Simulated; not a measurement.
What is wrong with this input? (ZrS₃)

Someone meant to compute ZrS₃ with PBE, plane waves and PAW and wrote this input.

```yaml
crystal:
  lattice:
    - [5.1784842734, 0.0, 0.0]
    - [0.0, 3.65162466, 0.0]
    - [-1.1882176588, 0.0, 9.120816197]
  atoms:
    - { symbol: Zr, position: [0.28475845, 0.75, 0.65178673] }
    - { symbol: Zr, position: [0.71524155, 0.25, 0.34821327] }
    - { symbol: S, position: [0.87426438, 0.75, 0.17590559] }
    - { symbol: S, position: [0.12573562, 0.25, 0.82409441] }
    - { symbol: S, position: [0.23786358, 0.25, 0.44720625] }
    - { symbol: S, position: [0.76213642, 0.75, 0.55279375] }
    - { symbol: S, position: [0.52338434, 0.25, 0.82381262] }
    - { symbol: S, position: [0.47661566, 0.75, 0.17618738] }
basis:
  ecutwfc: 420
kpoints:
  mp_grid: { grid: [6, 8, 4] }
hamiltonian:
  xc: pbe
scf:
  occupations: { method: gaussian, width: 0.02 }
  max_iter: 2
  convergence: { accept_max_iter: true }
  initial_density: { chi_scale: 0, normalization: atom }
output:
  forces: true
  stress: true
  eigenvalues: true
```

Command:

```bash
dft run input.yaml --threads 2 --pin off --max-ram 5120MiB --backend cpu --events-out ev --progress --plain --runs-dir out
```

Output, shortened (HF is the Harris–Foulkes energy, dr2 the density residual in eV):

```text
Warning: output.stress: scf.convergence.accept_max_iter lets an SCF close with its threshold on dr2 unmet. What such a close leaves in the stress no threshold then bounds, and a free energy that looks settled does not show it. To mend it, remove scf.convergence.accept_max_iter
Pseudopotential: Zr, paw, valence charge 12, recommended cutoff 420 eV (normal)
Pseudopotential: S, paw, valence charge 6, recommended cutoff 420 eV (normal)
Crystal: 8 atoms, lattice volume = 172.474 Å³
Basis set: ecut = 420 eV, 3389 PW (Γ), exchange–correlation on 72×50×128 points (8 copies of the dense FFT grid, shifted against one another)
Bands: 38, of which v1, the nominal top of the filled ones, is band 30 counted from 1 (29 counted from 0)
Symmetry: 4 space group operations
Space group: P21/m (ITA 11), of the structure as read, at distance tolerance 5.6e-5 Å
k-points: 70 of 192
Initial density: superposition of atomic densities
SCF iter   1: HF=-13791.232905 eV  Δρ=4.44e-2  dr2=5.01e0
SCF iter   2: F=-13789.514603 eV  HF=-13790.058294 eV  Δρ=2.09e-2  dr2=1.00e0
stopped at the declared iteration budget: scf.max_iter = 2 spent with dr2 = 1.0e0 eV against the standard gate 1.0e-7 eV (scf.convergence.accept_max_iter; the run is reported unconverged — every observable carries the unconverged density's error)
SCF 1 stopped at its iteration budget after 2 iterations (unconverged): F = -13789.514603 eV  dr2 = 1.00e0
SCF stopped at the declared iteration budget after 2 iterations (unconverged)
Free energy (F): -13789.514603 eV
E sigma→0 (E₀):  -13789.514603 eV
Fermi energy:    7.297569 eV
--- Forces (eV/Å), atoms counted from 1 ---
  atom   1  Zr    -0.00365993     0.00000000     0.20713618
  atom   2  Zr     0.00365993     0.00000000    -0.20713618
  atom   3  S      0.27927813     0.00000000     0.15254636
  atom   4  S     -0.27927813     0.00000000    -0.15254636
  atom   5  S      0.00025845     0.00000000    -0.03012730
  atom   6  S     -0.00025845     0.00000000     0.03012730
  atom   7  S      0.27476691     0.00000000    -0.16550954
  atom   8  S     -0.27476691     0.00000000     0.16550954
--- Stress (GPa, compression-positive) ---
        2.405228       0.000000       0.044101
        0.000000      -0.356871       0.000000
        0.044105       0.000000      -0.063078
  P = ⅓ Tr σ = 0.6618 GPa (6.618 kbar)
```

Task: Which fault does the input hold?
A. Fixed occupations on a metal
B. A cutoff far under the potentials' need
C. A Hubbard U on a species that isn't in the cell
D. No empty bands beside a smearing
E. An unconverged density accepted at the iteration limit

Result: E. The numbers come from a density that isn't self-consistent. The cure is a higher limit and no acceptance.

Fix (which also takes the starting density of the reference run):

```diff
 scf:
-  max_iter: 2
-  convergence: { accept_max_iter: true }
-  initial_density: { chi_scale: 0, normalization: atom }
```

The mended run converges, with a pressure of 0.97 GPa, a gap on the mesh of 1.15 eV.

The mended run took 27 s on 2 threads of AMD EPYC (Zen 3) (shared host), peak memory 0.67 GiB.